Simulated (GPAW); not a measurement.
# SnO2 (Cassiterite) (P4_2/mnm) in GPAW: further runs, part 2 of 2

GPAW 26.7.0. The steps go on from the part before.

## Step 4: Single point, PBE

The input, run.py:

```python
from ase.dft.bandgap import bandgap
from ase.io import read, write
from ase.units import GPa
from gpaw import GPAW, PW

atoms = read('SnO2.cif')

calc = GPAW(mode=PW(340),
            xc='PBE',
            kpts={'size': (4, 4, 5), 'gamma': True},
            occupations={'name': 'fermi-dirac', 'width': 0.05},
            nbands=43,
            convergence={'density': 1e-05, 'energy': 1e-05},
            maxiter=50,
            txt='gpaw.txt')
atoms.calc = calc
energy = atoms.get_potential_energy()
forces = atoms.get_forces()
stress = atoms.get_stress()
calc.write('gs.gpw')
write('result.traj', atoms)
print(f'Energy: {energy:.6f} eV')
print('Forces (eV/A):')
print(forces.round(4))
print('Stress (GPa):', (stress / GPa).round(3))
print('Fermi level:', round(calc.get_fermi_level(), 4), 'eV')
print(f'Gap: {bandgap(calc)[0]:.4f} eV, direct: {bandgap(calc, direct=True)[0]:.4f} eV')
```

The input, SnO2.cif:

```cif
data_SnO2
_cell_length_a 4.73800000
_cell_length_b 4.73800000
_cell_length_c 3.18650000
_cell_angle_alpha 90.00000000
_cell_angle_beta 90.00000000
_cell_angle_gamma 90.00000000
_space_group_name_H-M_alt 'P4_2/mnm'
_space_group_name_Hall '-P 4n 2n'
_space_group_IT_number 136
loop_
_space_group_symop_operation_xyz
'x,y,z'
'-x,-y,-z'
'-y+1/2,x+1/2,z+1/2'
'y+1/2,-x+1/2,-z+1/2'
'-x,-y,z'
'x,y,-z'
'y+1/2,-x+1/2,z+1/2'
'-y+1/2,x+1/2,-z+1/2'
'x+1/2,-y+1/2,-z+1/2'
'-x+1/2,y+1/2,z+1/2'
'-y,-x,-z'
'y,x,z'
'-x+1/2,y+1/2,-z+1/2'
'x+1/2,-y+1/2,z+1/2'
'y,x,-z'
'-y,-x,z'
loop_
_atom_site_label
_atom_site_type_symbol
_atom_site_symmetry_multiplicity
_atom_site_Wyckoff_symbol
_atom_site_fract_x
_atom_site_fract_y
_atom_site_fract_z
_atom_site_occupancy
Sn1 Sn 2 a 0.5000000000 0.5000000000 0.5000000000 1
O1 O 4 f 0.8071000000 0.1929000000 0.5000000000 1
```

Potentials or basis: GPAW PAW data sets (gpaw-data 1.2.1), pw.

Launch:

```bash
$ OMP_NUM_THREADS=1 python run.py
```

gpaw.txt:

```text
__  _  _
 | _ |_)|_||  |
 |__||  | ||/\| - 26.7.0

Input parameters:
  mode=PW(ecut=340.0),
  convergence={'density': 1e-05, 'energy': 1e-05},
  kpts=MonkhorstPack(size=(4, 4, 5), gamma=True),
  maxiter=50,
  nbands=43,
  occupations=Occupations(name='fermi-dirac', width=0.05),
  xc=XC(name='PBE')

Diagonalizing LCAO Hamiltonian
Converting LCAO to pw mode
    .-----------.
   /|           |
  / |           |
 *  | O         |
 |  .---Sn-O----.
 | /       O   /
 |/   O       /
 Sn----------*

Atoms  # Å, Bohr magnetons
|   | symbol |        x |        y |        z |    initial magnetic moments |
|---|--------|----------|----------|----------|-----------------------------|
| 0 |     Sn | 2.369000 | 2.369000 | 1.593250 | ( 0.0000,  0.0000,  0.0000) |
| 1 |     Sn | 0.000000 | 0.000000 | 0.000000 | ( 0.0000,  0.0000,  0.0000) |
| 2 |      O | 3.824040 | 0.913960 | 1.593250 | ( 0.0000,  0.0000,  0.0000) |
| 3 |      O | 0.913960 | 3.824040 | 1.593250 | ( 0.0000,  0.0000,  0.0000) |
| 4 |      O | 1.455040 | 1.455040 | 0.000000 | ( 0.0000,  0.0000,  0.0000) |
| 5 |      O | 3.282960 | 3.282960 | 0.000000 | ( 0.0000,  0.0000,  0.0000) |

Unit cell  # Å
| periodic |        x |        y |        z |  lengths |    angles |
|----------|----------|----------|----------|----------|-----------|
|      yes | 4.738000 | 0.000000 | 0.000000 | 4.738000 | 90.000000 |
|      yes | 0.000000 | 4.738000 | 0.000000 | 4.738000 | 90.000000 |
|      yes | 0.000000 | 0.000000 | 3.186500 | 3.186500 | 90.000000 |

Number of symmetries: 8
Symmetry operations  # r_c * U_cc + t_c -> r_c
|   | kind |            matrix            |
|---|------|------------------------------|
| 0 |  E   |  1, 0, 0,  0, 1, 0,  0, 0, 1 |
| 1 |  σ   |  1, 0, 0,  0, 1, 0,  0, 0,-1 |
| 2 |  σ   |  0, 1, 0,  1, 0, 0,  0, 0, 1 |
| 3 |  C2  |  0, 1, 0,  1, 0, 0,  0, 0,-1 |
| 4 |  σ   |  0,-1, 0, -1, 0, 0,  0, 0, 1 |
| 5 |  C2  |  0,-1, 0, -1, 0, 0,  0, 0,-1 |
| 6 |  C2  | -1, 0, 0,  0,-1, 0,  0, 0, 1 |
| 7 |  i   | -1, 0, 0,  0,-1, 0,  0, 0,-1 |

BZ-sampling:
  Number of BZ points: 80
  Number of IBZ points: 21

  Monkhorst-Pack size: [4, 4, 5]
  Monkhorst-Pack shift: [0.125, 0.125, 0.0]

K-points  # in reciprocal-cell coordinates
|     |                                coordinates |     weight |
|-----|--------------------------------------------|------------|
|   0 | (  0.00000000,   0.00000000,   0.00000000) | 0.01250000 |
|   1 | (  0.00000000,   0.00000000,   0.20000000) | 0.02500000 |
|   2 | (  0.00000000,   0.00000000,   0.40000000) | 0.02500000 |
|   3 | (  0.25000000,  -0.25000000,   0.00000000) | 0.02500000 |
|   4 | (  0.25000000,  -0.25000000,   0.20000000) | 0.05000000 |
|   5 | (  0.25000000,  -0.25000000,   0.40000000) | 0.05000000 |
[... 79 lines left out ...]

Reference energy: -344184.795819  # eV

eigensolver:
  PPCG
  Converge bands: occupied
  niter=2

density mixing:
  MSR1-Mixer
  Pratt-step length: 0.05
  Maximum mixing coefficient: 0.75
  Old densities: 10
  SVD Regularization: 0.005
  Good broyden scale: 1.0
  Trust region scale: 1.0
  Backstep threshold: 4.0
  History deletion threshold: 6.0
  Fourier metric: weight=20.0, sigma=0.015

occupation numbers:
  Fermi-Dirac:
    width: 0.0500  # eV

poisson solver:
  ecut: 2720.0  # eV

xc functional:
  name: PBE with 2 nearest neighbor stencil

convergence criteria:
- Maximum integral of absolute [dens]ity change: 1e-05 electrons / valence electron
- Maximum [total energy] change in last 3 cyles: 1e-05 eV / valence electron
- Maximum integral of absolute [eigenst]ate change: 4e-08 eV^2 / valence electron
maximum number of iterations: 50

SCF iterations
|iter     | |      energy | eigst |  dens |
|---------|-|-------------|-------|-------|
|iter:   1| |  -24.365615 | +0.21 |       |
|iter:   2| |  -23.820482 | -1.59 | -0.96 |
|iter:   3| |  -21.604114 | -1.19 | -1.00 |
|iter:   4| |  -21.467427 | -2.71 | -1.44 |
|iter:   5| |  -21.467677 | -3.80 | -2.10 |
|iter:   6| |  -21.467211c| -4.58 | -2.82 |
|iter:   7| |  -21.467399c| -5.63 | -3.08 |
|iter:   8| |  -21.467419c| -6.59 | -3.63 |
|iter:   9| |  -21.467420c| -8.00c| -4.43 |
|iter:  10| |  -21.467420c| -7.82c| -4.95 |
|iter:  11| |  -21.467420c| -8.65c| -5.85c|

Converged in 11 steps
Energy contributions relative to reference atoms: (reference = -344184.795819)

Energy contributions:
  Kinetic:          21.486590
  Coulomb:           1.252440
  Zero:             -0.544776
  External:          0.000000
  Xc:              -43.661672
  Entropy:          -0.000003
  Spinorbit:         0.000000
  ----------------------------
  Free energy:     -21.467422
  Extrapolated:    -21.467420

dipole moment: (-15.486610, -15.486610, -28.609992)  # |e|*Ang

Fermi level: 6.665
Eigenvalues  # (at kpt = [0.000, 0.000, 0.000])
| band index |      eig [eV] | occ [0-2] |
|------------|---------------|-----------|
|          0 |       -15.072 |     2.000 |
|        ... |               |           |
|         18 |         3.046 |     2.000 |
|         19 |         4.237 |     2.000 |
|         20 |         4.273 |     2.000 |
|         21 |         4.997 |     2.000 |
|         22 |         5.006 |     2.000 |
|         23 |         5.562 |     2.000 |
[... 8 lines left out ...]
|         32 |        18.495 |     0.000 |
|         33 |        18.496 |     0.000 |
|        ... |               |           |
|         42 |        26.123 |     0.000 |

Gap: 0.888 eV
Transition (v -> c):
  (s=0, k=0, n=25, [0.00, 0.00, 0.00]) -> (s=0, k=0, n=26, [0.00, 0.00, 0.00])
No difference between direct/indirect transitions

Forces  # eV/Ang
|        x |        y |       z |
|----------|----------|---------|
| -0.00000 |  0.00000 | 0.00000 |  # Sn   0
|  0.00000 |  0.00000 | 0.00000 |  # Sn   1
|  0.03132 | -0.03132 | 0.00000 |  # O    2
| -0.03132 |  0.03132 | 0.00000 |  # O    3
| -0.05606 | -0.05606 | 0.00000 |  # O    4
|  0.05606 |  0.05606 | 0.00000 |  # O    5

Stress tensor  # eV/Ang^3
|         x |         y |        z |
|-----------|-----------|----------|
|  0.673824 | -0.000572 | 0.000000 |
| -0.000572 |  0.673824 | 0.000000 |
|  0.000000 |  0.000000 | 0.625193 |

# Writing to gs.gpw (mode='')
```

Wall time 12 s (1 thread of Intel Xeon 6975P-C (Granite Rapids), shared host); peak memory 0.15 GiB.

These settings aren't checked as converged: the numbers below hold their error.

Results:

- Free energy: -21.4674 eV
- Pressure: -105.4 GPa
- Largest force: 0.079 eV/Å
- Band gap on the k mesh: 0.89 eV, direct

Caveat: the k mesh is coarse; the cutoff is short for stress and forces, so pressures can be off by a GPa or more; the pressure on the cell as given is tens of GPa; spin-orbit coupling is left out, which moves the levels of the heavy elements.

## Step 5: Relaxation of cell and atoms, PBEint

The input, run.py:

```python
from ase.filters import FrechetCellFilter
from ase.io import read, write
from ase.optimize import BFGS
from gpaw import GPAW, PW, setup_paths

setup_paths.insert(0, '.')

atoms = read('POSCAR')

calc = GPAW(mode=PW(800),
            xc='GGA_X_PBEINT+GGA_C_PBEINT',
            kpts={'size': (4, 4, 5), 'gamma': True},
            occupations={'name': 'fermi-dirac', 'width': 0.05},
            nbands=43,
            convergence={'density': 1e-06, 'energy': 1e-06, 'eigenstates': 1e-10},
            maxiter=150,
            txt='gpaw.txt')
atoms.calc = calc
opt = BFGS(FrechetCellFilter(atoms), trajectory='relax.traj', logfile='-')
done = opt.run(fmax=0.05, steps=100)
calc.write('gs.gpw')
write('result.traj', atoms)
print('Converged:', done)
print('Cell:', atoms.cell.cellpar().round(4))
print('Volume:', round(atoms.get_volume(), 4))
print(atoms.get_scaled_positions().round(5))
```

The input, POSCAR:

```
SnO2
1.0
    4.7380000000      0.0000000000      0.0000000000
    0.0000000000      4.7380000000      0.0000000000
    0.0000000000      0.0000000000      3.1865000000
Sn O
2 4
Direct
    0.5000000000      0.5000000000      0.5000000000
    0.0000000000      0.0000000000      0.0000000000
    0.8071000000      0.1929000000      0.5000000000
    0.6929000000      0.6929000000      0.0000000000
    0.1929000000      0.8071000000      0.5000000000
    0.3071000000      0.3071000000      0.0000000000
```

Potentials or basis: PAW data sets generated in the run's folder for this functional, pw.

Launch:

```bash
$ gpaw-setup -f GGA_X_PBEINT+GGA_C_PBEINT O Sn
$ OMP_NUM_THREADS=1 python run.py
```

gpaw.txt:

```text
__  _  _
 | _ |_)|_||  |
 |__||  | ||/\| - 26.7.0

Input parameters:
  mode=PW(ecut=800.0),
  convergence={'density': 1e-06, 'energy': 1e-06, 'eigenstates': 1e-10},
  kpts=MonkhorstPack(size=(4, 4, 5), gamma=True),
  maxiter=150,
  nbands=43,
  occupations=Occupations(name='fermi-dirac', width=0.05),
  xc=XC(name='GGA_X_PBEINT+GGA_C_PBEINT')

Diagonalizing LCAO Hamiltonian
Converting LCAO to pw mode
    .-----------.
   /|           |
  / |           |
 *  | O         |
 |  .---Sn-O----.
 | /       O   /
 |/   O       /
 Sn----------*

Atoms  # Å, Bohr magnetons
|   | symbol |        x |        y |        z |    initial magnetic moments |
|---|--------|----------|----------|----------|-----------------------------|
| 0 |     Sn | 2.369000 | 2.369000 | 1.593250 | ( 0.0000,  0.0000,  0.0000) |
| 1 |     Sn | 0.000000 | 0.000000 | 0.000000 | ( 0.0000,  0.0000,  0.0000) |
| 2 |      O | 3.824040 | 0.913960 | 1.593250 | ( 0.0000,  0.0000,  0.0000) |
| 3 |      O | 3.282960 | 3.282960 | 0.000000 | ( 0.0000,  0.0000,  0.0000) |
| 4 |      O | 0.913960 | 3.824040 | 1.593250 | ( 0.0000,  0.0000,  0.0000) |
| 5 |      O | 1.455040 | 1.455040 | 0.000000 | ( 0.0000,  0.0000,  0.0000) |

Unit cell  # Å
| periodic |        x |        y |        z |  lengths |    angles |
|----------|----------|----------|----------|----------|-----------|
|      yes | 4.738000 | 0.000000 | 0.000000 | 4.738000 | 90.000000 |
|      yes | 0.000000 | 4.738000 | 0.000000 | 4.738000 | 90.000000 |
|      yes | 0.000000 | 0.000000 | 3.186500 | 3.186500 | 90.000000 |

Number of symmetries: 8
Symmetry operations  # r_c * U_cc + t_c -> r_c
|   | kind |            matrix            |
|---|------|------------------------------|
| 0 |  E   |  1, 0, 0,  0, 1, 0,  0, 0, 1 |
| 1 |  σ   |  1, 0, 0,  0, 1, 0,  0, 0,-1 |
| 2 |  σ   |  0, 1, 0,  1, 0, 0,  0, 0, 1 |
| 3 |  C2  |  0, 1, 0,  1, 0, 0,  0, 0,-1 |
| 4 |  σ   |  0,-1, 0, -1, 0, 0,  0, 0, 1 |
| 5 |  C2  |  0,-1, 0, -1, 0, 0,  0, 0,-1 |
| 6 |  C2  | -1, 0, 0,  0,-1, 0,  0, 0, 1 |
| 7 |  i   | -1, 0, 0,  0,-1, 0,  0, 0,-1 |
[... 214 lines left out ...]
            O
              Sn
                 O
            O
       Sn

Atoms  # Å, Bohr magnetons
|   | symbol |        x |        y |        z |    initial magnetic moments |
|---|--------|----------|----------|----------|-----------------------------|
| 0 |     Sn | 2.371160 | 2.371160 | 1.595164 | ( 0.0000,  0.0000,  0.0000) |
| 1 |     Sn | 0.000000 | 0.000000 | 0.000000 | ( 0.0000,  0.0000,  0.0000) |
| 2 |      O | 3.825392 | 0.916928 | 1.595164 | ( 0.0000,  0.0000,  0.0000) |
| 3 |      O | 3.288087 | 3.288087 | 0.000000 | ( 0.0000,  0.0000,  0.0000) |
| 4 |      O | 0.916928 | 3.825392 | 1.595164 | ( 0.0000,  0.0000,  0.0000) |
| 5 |      O | 1.454232 | 1.454232 | 0.000000 | ( 0.0000,  0.0000,  0.0000) |

Unit cell  # Å
| periodic |        x |        y |        z |  lengths |    angles |
|----------|----------|----------|----------|----------|-----------|
|      yes | 4.742319 | 0.000000 | 0.000000 | 4.742319 | 90.000000 |
|      yes | 0.000000 | 4.742319 | 0.000000 | 4.742319 | 90.000000 |
|      yes | 0.000000 | 0.000000 | 3.190329 | 3.190329 | 90.000000 |

Number of symmetries: 8
Symmetry operations  # r_c * U_cc + t_c -> r_c
|   | kind |            matrix            |
|---|------|------------------------------|
| 0 |  E   |  1, 0, 0,  0, 1, 0,  0, 0, 1 |
| 1 |  σ   |  1, 0, 0,  0, 1, 0,  0, 0,-1 |
| 2 |  σ   |  0, 1, 0,  1, 0, 0,  0, 0, 1 |
| 3 |  C2  |  0, 1, 0,  1, 0, 0,  0, 0,-1 |
| 4 |  σ   |  0,-1, 0, -1, 0, 0,  0, 0, 1 |
| 5 |  C2  |  0,-1, 0, -1, 0, 0,  0, 0,-1 |
| 6 |  C2  | -1, 0, 0,  0,-1, 0,  0, 0, 1 |
| 7 |  i   | -1, 0, 0,  0,-1, 0,  0, 0,-1 |
[... 212 lines left out ...]
            O
              Sn
                 O
            O
       Sn

Atoms  # Å, Bohr magnetons
|   | symbol |        x |        y |         z |    initial magnetic moments |
|---|--------|----------|----------|-----------|-----------------------------|
| 0 |     Sn | 2.381228 | 2.381228 |  1.603767 | ( 0.0000,  0.0000,  0.0000) |
| 1 |     Sn | 0.000000 | 0.000000 | -0.000000 | ( 0.0000,  0.0000,  0.0000) |
| 2 |      O | 3.834601 | 0.927855 |  1.603767 | ( 0.0000,  0.0000,  0.0000) |
| 3 |      O | 3.309084 | 3.309084 |  0.000000 | ( 0.0000,  0.0000,  0.0000) |
| 4 |      O | 0.927855 | 3.834601 |  1.603767 | ( 0.0000,  0.0000,  0.0000) |
| 5 |      O | 1.453373 | 1.453373 |  0.000000 | ( 0.0000,  0.0000,  0.0000) |

Unit cell  # Å
| periodic |         x |         y |        z |  lengths |    angles |
|----------|-----------|-----------|----------|----------|-----------|
|      yes |  4.762457 |  0.000000 | 0.000000 | 4.762457 | 90.000000 |
|      yes |  0.000000 |  4.762457 | 0.000000 | 4.762457 | 90.000000 |
|      yes | -0.000000 | -0.000000 | 3.207533 | 3.207533 | 89.999999 |

Number of symmetries: 8
Symmetry operations  # r_c * U_cc + t_c -> r_c
|   | kind |            matrix            |
|---|------|------------------------------|
| 0 |  E   |  1, 0, 0,  0, 1, 0,  0, 0, 1 |
| 1 |  σ   |  1, 0, 0,  0, 1, 0,  0, 0,-1 |
| 2 |  σ   |  0, 1, 0,  1, 0, 0,  0, 0, 1 |
| 3 |  C2  |  0, 1, 0,  1, 0, 0,  0, 0,-1 |
| 4 |  σ   |  0,-1, 0, -1, 0, 0,  0, 0, 1 |
| 5 |  C2  |  0,-1, 0, -1, 0, 0,  0, 0,-1 |
| 6 |  C2  | -1, 0, 0,  0,-1, 0,  0, 0, 1 |
| 7 |  i   | -1, 0, 0,  0,-1, 0,  0, 0,-1 |
[... 213 lines left out ...]
            O
              Sn
                 O
            O
       Sn

Atoms  # Å, Bohr magnetons
|   | symbol |         x |        y |         z |    initial magnetic moments |
|---|--------|-----------|----------|-----------|-----------------------------|
| 0 |     Sn |  2.383696 | 2.383696 |  1.605621 | ( 0.0000,  0.0000,  0.0000) |
| 1 |     Sn | -0.000000 | 0.000000 | -0.000000 | ( 0.0000,  0.0000,  0.0000) |
| 2 |      O |  3.838995 | 0.928397 |  1.605621 | ( 0.0000,  0.0000,  0.0000) |
| 3 |      O |  3.312093 | 3.312093 |  0.000000 | ( 0.0000,  0.0000,  0.0000) |
| 4 |      O |  0.928397 | 3.838995 |  1.605621 | ( 0.0000,  0.0000,  0.0000) |
| 5 |      O |  1.455299 | 1.455299 |  0.000000 | ( 0.0000,  0.0000,  0.0000) |
[... 232 lines left out ...]
            O
              Sn
                 O
            O
       Sn

Atoms  # Å, Bohr magnetons
|   | symbol |         x |         y |         z |    initial magnetic moments |
|---|--------|-----------|-----------|-----------|-----------------------------|
| 0 |     Sn |  2.388370 |  2.388370 |  1.608755 | ( 0.0000,  0.0000,  0.0000) |
| 1 |     Sn | -0.000000 | -0.000000 | -0.000000 | ( 0.0000,  0.0000,  0.0000) |
| 2 |      O |  3.849785 |  0.926955 |  1.608755 | ( 0.0000,  0.0000,  0.0000) |
| 3 |      O |  3.315325 |  3.315325 |  0.000000 | ( 0.0000,  0.0000,  0.0000) |
| 4 |      O |  0.926955 |  3.849785 |  1.608755 | ( 0.0000,  0.0000,  0.0000) |
| 5 |      O |  1.461415 |  1.461415 |  0.000000 | ( 0.0000,  0.0000,  0.0000) |
[... 209 lines left out ...]
Gap: 0.927 eV
Transition (v -> c):
  (s=0, k=0, n=25, [0.00, 0.00, 0.00]) -> (s=0, k=0, n=26, [0.00, 0.00, 0.00])
No difference between direct/indirect transitions

Stress tensor  # eV/Ang^3
|         x |         y |        z |
|-----------|-----------|----------|
| -0.001013 | -0.000000 | 0.000000 |
| -0.000000 | -0.001013 | 0.000000 |
|  0.000000 |  0.000000 | 0.003237 |

Forces  # eV/Ang
|        x |        y |       z |
|----------|----------|---------|
| -0.00000 | -0.00000 | 0.00000 |  # Sn   0
|  0.00000 |  0.00000 | 0.00000 |  # Sn   1
|  0.04578 | -0.04578 | 0.00000 |  # O    2
| -0.04579 | -0.04579 | 0.00000 |  # O    3
| -0.04578 |  0.04578 | 0.00000 |  # O    4
|  0.04579 |  0.04579 | 0.00000 |  # O    5

Interpolating wave functions to new cell

            O
              Sn
                 O
            O
       Sn

Atoms  # Å, Bohr magnetons
|   | symbol |        x |         y |         z |    initial magnetic moments |
|---|--------|----------|-----------|-----------|-----------------------------|
| 0 |     Sn | 2.388951 |  2.388951 |  1.608837 | ( 0.0000,  0.0000,  0.0000) |
| 1 |     Sn | 0.000000 | -0.000000 | -0.000000 | ( 0.0000,  0.0000,  0.0000) |
| 2 |      O | 3.852412 |  0.925490 |  1.608837 | ( 0.0000,  0.0000,  0.0000) |
| 3 |      O | 3.314441 |  3.314441 |  0.000000 | ( 0.0000,  0.0000,  0.0000) |
| 4 |      O | 0.925490 |  3.852412 |  1.608837 | ( 0.0000,  0.0000,  0.0000) |
| 5 |      O | 1.463461 |  1.463461 |  0.000000 | ( 0.0000,  0.0000,  0.0000) |
[... 208 lines left out ...]
Gap: 0.929 eV
Transition (v -> c):
  (s=0, k=0, n=25, [0.00, 0.00, 0.00]) -> (s=0, k=0, n=26, [0.00, 0.00, 0.00])
No difference between direct/indirect transitions

Stress tensor  # eV/Ang^3
|         x |         y |        z |
|-----------|-----------|----------|
| -0.000628 | -0.000000 | 0.000000 |
| -0.000000 | -0.000628 | 0.000000 |
|  0.000000 |  0.000000 | 0.003007 |

Forces  # eV/Ang
|        x |        y |       z |
|----------|----------|---------|
| -0.00000 | -0.00000 | 0.00000 |  # Sn   0
|  0.00000 |  0.00000 | 0.00000 |  # Sn   1
|  0.01044 | -0.01044 | 0.00000 |  # O    2
| -0.01045 | -0.01045 | 0.00000 |  # O    3
| -0.01044 |  0.01044 | 0.00000 |  # O    4
|  0.01045 |  0.01045 | 0.00000 |  # O    5

# Writing to gs.gpw (mode='')
```

Run time: 3 min. Hardware: 1 thread of Intel Xeon 6975P-C (Granite Rapids), shared host; peak memory 0.32 GiB.

Results:

```yaml
Free_energy: -39.9431 eV
Relaxed_volume: 12.24 Å³/atom
Relaxed_cell: a = 4.778 Å, b = 4.778 Å, c = 3.218 Å, α = 90.00°, β = 90.00°, γ = 90.00°
Space_group_after_relaxing_to_0.05_Å: P4_2/mnm (No. 136)
Energy_gained_by_relaxing: 6.1 meV/atom
Ionic_steps: 6
Pressure_after_relaxing: -0.1 GPa
Largest_force_after_relaxing: 0.015 eV/Å
Band_gap_on_the_k_mesh: 0.93 eV, direct
```

Forces on the atoms (eV/Å):
```
Sn   0.000  0.000  0.000
Sn   0.000  0.000  0.000
O    0.010 -0.010  0.000
O   -0.010 -0.010  0.000
O   -0.010  0.010  0.000
O    0.010  0.010  0.000
```

The path:
| step | energy change (eV) | largest force (eV/Å) | pressure (GPa) | volume (Å³) |
| --- | --- | --- | --- | --- |
| 1 | 0.0000 | 0.2111 | 5.69 | 71.53 |
| 2 | -0.0095 | 0.1267 | 4.90 | 71.75 |
| 3 | -0.0302 | 0.1494 | 1.62 | 72.75 |
| 4 | -0.0327 | 0.1463 | 0.97 | 72.99 |
| 5 | -0.0363 | 0.0648 | -0.06 | 73.41 |
| 6 | -0.0368 | 0.0148 | -0.09 | 73.45 |

Final structure:
```xyz
6
Lattice="4.7779 0.0000 0.0000 0.0000 4.7779 0.0000 0.0000 0.0000 3.2177" Properties=species:S:1:pos:R:3 pbc="T T T"
Sn    2.3890    2.3890    1.6088
Sn    0.0000    0.0000    0.0000
O     3.8524    0.9255    1.6088
O     3.3144    3.3144    0.0000
O     0.9255    3.8524    1.6088
O     1.4635    1.4635    0.0000
```

Levels at points of the mesh, in eV from the valence-band top:
```
           k point  band 22  band 23  band 24  band 25  band 26  band 27  band 28  band 29  band 30  band 31
(0.00, 0.00, 0.00)    -1.25    -1.25    -0.77    -0.77     0.00     0.93     5.88     6.07     6.07    10.20
(0.50, 0.00, 0.00)    -1.95    -1.21    -1.21    -0.62    -0.62     4.14     4.14     6.84     6.84    10.64
(0.50, 0.50, 0.00)    -1.96    -1.33    -1.33    -0.88    -0.88     4.54     4.54     7.26     7.26    10.70
```

Caveat: the k mesh is coarse; the real-space grid changes only in steps as the cell moves; spin-orbit coupling is left out, which moves the levels of the heavy elements. Zero-point motion and thermal expansion aren't in these numbers.
